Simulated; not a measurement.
# Convergence of ZnAg

```
CELL_PARAMETERS angstrom
3.14234 0.00000 0.00000
0.00000 3.14234 0.00000
0.00000 0.00000 3.14234
ATOMIC_POSITIONS crystal
Zn 0.50000 0.50000 0.50000
Ag 0.00000 0.00000 0.00000
```

Atom numbers follow the list: Zn1, Ag2.

The cell is the one relaxed in the Materials Project (mp-1912), not relaxed further here; entries there can be hypothetical.

Method: DFT, r2SCAN, all-electron LAPW, scalar-relativistic.

Numerical set-up: a Γ-centred 12×12×12 k mesh, Fermi–Dirac smearing of 0.05 eV, basis error target 0.25 meV/atom, no spin polarisation. One setting is then changed at a time.

```
         k mesh  free energy less the base's (meV/atom)  P (GPa)  cutoff chosen (eV)
12×12×12 (base)                                     0.0     0.01                 305
          4×4×4                                   -24.8    -1.09                 305
          6×6×6                                       ?     0.42                 305
          9×9×9                                     5.2     0.05                 305
       17×17×17                                     0.1        ?                 305
```

(1) Give the missing entry: row "17×17×17", column "P (GPa)".

(2) What belongs in the row "6×6×6", column "free energy less the base's (meV/atom)"?

Results:

(1) -0.13.

(2) 38.0.

Timing: 5 timed runs behind this (inputs of 2 atoms) needed 7.1 to 39 s of wall time each (median 11 s), on one thread (processor not recorded). The program was a development build.
